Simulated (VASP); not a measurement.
Crystal: TiSi.

```xyz
2
Lattice="3.7989 0.0000 0.0000 0.0000 1.8067 2.1395 0.0000 -1.8067 2.1395" Properties=species:S:1:pos:R:3 pbc="T T T"
Ti    0.0000    0.0000    0.1919
Si    1.8995    0.0000    2.3819
```

The cell comes from a database or a generator and needn't be the stable form of this composition.

Base run:

| Quantity | Value |
| --- | --- |
| Program | VASP 6.6.1 |
| Functional | PBEsol |
| Potentials or basis | VASP PAW PBE potentials, release 64 (Ti_sv, Si) |
| Cutoff | 520 eV |
| k mesh | 7 × 10 × 10 |
| Occupations | fermi-dirac, width 0.05 eV |
| Spin | no spin polarisation |
| Hubbard terms | Ti d U = 3 eV |

Its results: band gap on the k mesh none (metal or under the smearing width); pressure 0.7 GPa; largest force 0.053 eV/Å.

**Question.** The run is repeated on the same cell with these changes: hubbard terms from Ti d U = 3 eV to none. What comes out?

**Answer.** Band gap on the k mesh none (metal or under the smearing width); pressure -4.4 GPa; largest force 0.042 eV/Å.

Caveats: the PAW data sets were made with another functional, which shifts forces and pressure a little; U without spin polarisation on a metal has little footing (some runs); the U is typed as a test and isn't derived for this compound (some runs).

Wall time of the runs with 2 atoms in the input: PBEsol single point, 68 s; PBEsol+U single point, 89 s. They ran on one MPI rank of Intel Xeon Platinum 8488C (Sapphire Rapids). Launch command: `mpirun -np 1 vasp_std > vasp.out`. This isn't a like-for-like benchmark. The hosts were shared, so the times are rough.
